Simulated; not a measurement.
Crystal: CuO.

```
CELL_PARAMETERS angstrom
4.16094 0.00000 0.00000
0.00000 4.16094 0.00000
0.00000 0.00000 3.88764
ATOMIC_POSITIONS crystal
Cu 0.50000 0.00000 0.50000
Cu 0.00000 0.50000 0.50000
Cu 0.00000 0.00000 0.00000
O 0.00000 0.00000 0.50000
O 0.50000 0.00000 0.00000
O 0.00000 0.50000 0.00000
```

Measurements of this composition are mostly on another form, of space group No. 15.

- Program: an electronic-structure code
- Task: relaxation of cell and atoms
- Functional: PBEsol
- Potentials or basis: JTH PAW
- Cutoff: 1380 eV (not typed: the program's choice for these potentials)
- k mesh: 7 × 7 × 7
- Occupations: fermi-dirac, width 0.05 eV
- Spin: no spin polarisation

At the start: volume 11.22 Å³/atom.

Where does the relaxation end?

It ends after 5 steps and the volume is 10.82 Å³/atom (-3.5 %); space group P4/mmm (No. 123, to 0.05 Å).

Step by step:
```
step  energy change (eV)  largest force (eV/Å)  volume (Å³)
   1              0.0000                0.0000        67.31
   2             -0.0285                0.0000        66.20
   3             -0.0402                0.0000        64.87
   4             -0.0402                0.0000        64.95
   5             -0.0395                0.0000        64.95
```

Final structure:
```yaml
crystal:
  lattice:
    - [4.10961, 0.00000, 0.00000]
    - [0.00000, 4.10961, 0.00000]
    - [0.00000, 0.00000, 3.84561]
  atoms:
    - { symbol: Cu, position: [0.50000, 0.00000, 0.50000] }
    - { symbol: Cu, position: [0.00000, 0.50000, 0.50000] }
    - { symbol: Cu, position: [0.00000, 0.00000, 0.00000] }
    - { symbol: O, position: [0.00000, 0.00000, 0.50000] }
    - { symbol: O, position: [0.50000, 0.00000, 0.00000] }
    - { symbol: O, position: [0.00000, 0.50000, 0.00000] }
```

Caveat: the plane-wave basis is chosen anew once the cell has moved, so the energies of steps on either side of that aren't comparable; an odd number of electrons without spin polarisation forces a metal; a magnetic or distorted state may lie lower; the run has no spin polarisation.

Time and hardware: the PBEsol cell relaxation behind this (6 atoms in its input) took 2.5 min on 2 threads of Arm Neoverse N1, with a peak memory of 0.87 GiB. Command: `dft run input.yaml --threads 2 --pin off --max-ram 5632MiB --backend cpu --events-out ev --progress --plain --runs-dir out`. The host was shared, and the program was a development build.
